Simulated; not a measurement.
# LaBi: levels along high-symmetry lines

```yaml
crystal:
  lattice:
    - [0.00000, 3.33160, 3.33160]
    - [3.33160, 0.00000, 3.33160]
    - [3.33160, 3.33160, 0.00000]
  atoms:
    - { symbol: La, position: [0.50000, 0.50000, 0.50000] }
    - { symbol: Bi, position: [0.00000, 0.00000, 0.00000] }
```

Atoms are numbered in the order listed.

The conventional cell has a = 6.663 Å, b = 6.663 Å, c = 6.663 Å, α = 90.00°, β = 90.00°, γ = 90.00°. La (atom 1) is surrounded by 6 Bi at 3.33 Å. Bi (atom 2) has 6 La at 3.33 Å as nearest neighbours.

The cell is the one relaxed in the Materials Project (mp-22926), not relaxed further here; entries there can be hypothetical.

No spin–orbit coupling, which matters for the heavy atoms here.

Theory: DFT, r2SCAN, all-electron LAPW, scalar-relativistic.

Numerical set-up: a Γ-centred 11×11×11 k mesh, Fermi–Dirac smearing of 0.08 eV, basis error target 0.5 meV/atom, no spin polarisation.

Points in fractions of the reciprocal vectors of this cell: Γ (0, 0, 0), X (0.5, 0, 0.5), U (0.625, 0.25, 0.625), K (0.375, 0.375, 0.75), L (0.5, 0.5, 0.5), W (0.5, 0.25, 0.75). The path joins them by straight lines in the order Γ–X–U–K–Γ–L–W–X; legs that retrace an earlier one aren't tabulated. Energies are in eV from the Fermi level.

List the levels at Γ between -14 and 1.5 eV.

-10.87, 0.09 (×3), 1.34 (×3).

List the levels at U between -14 and 1.5 eV.

-10.24, -2.03, -1.77, -1.22, 1.10.

List the levels at X between -14 and 1.5 eV.

-10.45, -1.84, -0.50 (×2), -0.08.

What is the band gap?

None at this level of theory (metallic, semimetallic, or a small gap that the functional closes).

Timing: the run behind this (2 atoms in its input) needed 53 s (wall time) on one thread of Arm Neoverse V1. Command: `dft run input.yaml --threads 1 --pin off --max-ram 2048MiB --backend cpu --events-out ev --progress --plain --runs-dir out`. The host was shared with other jobs. The program was a development build.
